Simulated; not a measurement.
This script for a comparison of functionals at one structure of C, space group P6_3/mmc with the program, Python API holds a mistake.

The script, `xc_c.py`:
```python
"""Functional comparison for C (totals differ with the potentials too)."""

import dft as az

KGRID = (10, 10, 5)
SMEARING = "fermi_dirac"
ECUT = 510

cell = (
    az.Lattice.from_parameters(2.5221, 2.5221, 4.1186, alpha=90, beta=90, gamma=120)
    .space_group(194)
    .atom("C", (1 / 3, 2 / 3, 0.0625))
)

calc = cell.calculation()
calc = calc.kpoints(*KGRID)
calc = calc.occupations(SMEARING)
calc = calc.basis(ECUT)
calc = calc.stress()

rows = []
for value in ["blyp", "pbesol", "lda", "pbe"]:
    summary = calc.functional(value).run(outdir="tmp").report
    rows.append((value, summary["free_energy_ev"] / len(summary["lattice"]["sites"]), summary["n_iterations"], sum(summary["stress_gpa"][i][i] for i in range(3)) / 3, summary["n_kpoints"]))

print("  functional   F/atom (eV)    iterations       P (GPa)      k-points")
for row in rows:
    print(f"{str(row[0]):>12s}  {row[1]:12.5f}  {row[2]:12d}  {row[3]:12.3f}  {row[4]:12d}")
```

Running `python xc_c.py` prints:
```text
Traceback (most recent call last):
  File "xc_c.py", line 23, in <module>
    summary = calc.functional(value).run(outdir="tmp").report
              ~~~~~~~~~~~~~~~~~~~~~~~~~~^^^^^^^^^^^^^^
TypeError: Calculation.run() got an unexpected keyword argument 'outdir'
```

What is wrong, and how is it mended?

The fault: run() has no such keyword. Mended:

```diff
--- before
+++ after
@@ -22,3 +22,3 @@
 for value in ["blyp", "pbesol", "lda", "pbe"]:
-    summary = calc.functional(value).run(outdir="tmp").report
+    summary = calc.functional(value).run().report
     rows.append((value, summary["free_energy_ev"] / len(summary["lattice"]["sites"]), summary["n_iterations"], sum(summary["stress_gpa"][i][i] for i in range(3)) / 3, summary["n_kpoints"]))
```

After the fix:

```console
$ python xc_c.py
  functional   F/atom (eV)    iterations       P (GPa)      k-points
        blyp    -251.46030             6        12.458            42
      pbesol    -246.64113             6        -3.342            42
         lda    -242.96039             6       -11.558            42
         pbe    -250.78065             6         3.200            42
```

Caveats:
- Pressure is positive in compression.
- Total energies of different functionals can't be compared; pressures, moments and gaps at this one structure can.
- Run time: 4.3 s on 1 thread of Arm Neoverse V1 (shared host), peak memory 0.33 GiB.

(Lines on the test bed's own set-up are left out of the output.)
